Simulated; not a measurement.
LiF (Fm-3m) from a database of computed structures, relaxed with r2SCAN: space group Fm-3m (No. 225), cubic; conventional cell a = 3.990 Å, 7.94 Å³ an atom. Around Li lie 6 F at 2.00 Å; around F lie 6 Li at 2.00 Å. The primitive cell holds 2 atoms in 15.88 Å³. Spin-unpolarised throughout; all numbers are computed.

Computed values: HSE06 (8×8×8) gives a least gap of 11.67 eV, with the direct gap within 0.05 eV of it. r2SCAN's ε∞ is 1.99. On the PBEsol cell (Ω = 16.10 Å³ for two atoms) PBEsol gives ω_TO = 299.4 cm⁻¹, Z* = ±1.048 and ε∞ = 2.088.

**Question.** What is the density?

**Answer.** The cell holds 1 Li, 1 F: M = 1×6.940 + 1×18.998 = 25.94 u in V = 15.88 Å³. ρ = 1.66054 × M/V = 1.66054 × 25.94/15.88 = 2.712 g/cm³, for the static r2SCAN lattice.

**Question.** At what wavelength does absorption set in by HSE06, excitons left aside?

**Answer.** λ = 1239.84 eV nm/E: 106 nm for the least gap. That lies in the ultraviolet, so by this gap the crystal is transparent to visible light.

**Question.** What refractive index and reflectivity at normal incidence follow, below the gap and above the phonons?

**Answer.** n = √1.99 = 1.411; R = ((n − 1)/(n + 1))² = (0.411/2.411)² = 2.9 % a face.

**Question.** Work out the longitudinal frequency.

**Answer.** ω_LO² − ω_TO² = 4π Z*² e²/(ε∞ μ Ω), with μ = 6.94×19.00/25.94 = 5.083 u and e² = 14.400 eV Å; √(eV/(u Å²)) is 521.47 cm⁻¹. That gives 3.16e+05 cm⁻², so ω_LO = √(299.4² + 3.16e+05) = 637.1 cm⁻¹; the program prints 637.3.

**Question.** What static dielectric constant follows from Lyddane-Sachs-Teller, and how strong is the polar coupling 1/ε∞ − 1/ε⁰?

**Answer.** ε⁰ = ε∞ (ω_LO/ω_TO)² = 2.088 × (637.1/299.4)² = 9.46 (the run: 9.46). 1/ε∞ − 1/ε⁰ = 0.4789 − 0.1058 = 0.3732, the factor that enters the Fröhlich constant.

The meshes of the hybrids are coarse, so their gaps aren't converged to the digits shown.

Timing: 8 timed runs behind this took 0.56 to 83 s of wall time each (median 3.2 s), on 2 threads of AMD EPYC 7R13 (Zen 3), plus one NVIDIA H100 GPU for one of the runs. Among them: PBE band structure (2 atoms), 0.65 s on 2 threads; PBE relaxation (2 atoms), 2.2 s on 2 threads; PBEsol relaxation (2 atoms), 2.3 s on 2 threads; PBEsol phonon run, 4.2 s on 2 threads; r2SCAN relaxation (2 atoms), 5.1 s on 2 threads; HSE06 single point (2 atoms), 83 s on one NVIDIA H100 GPU, with 2 threads. Each time covers all that its run computed. The hosts were shared with other jobs. The program was a development build.
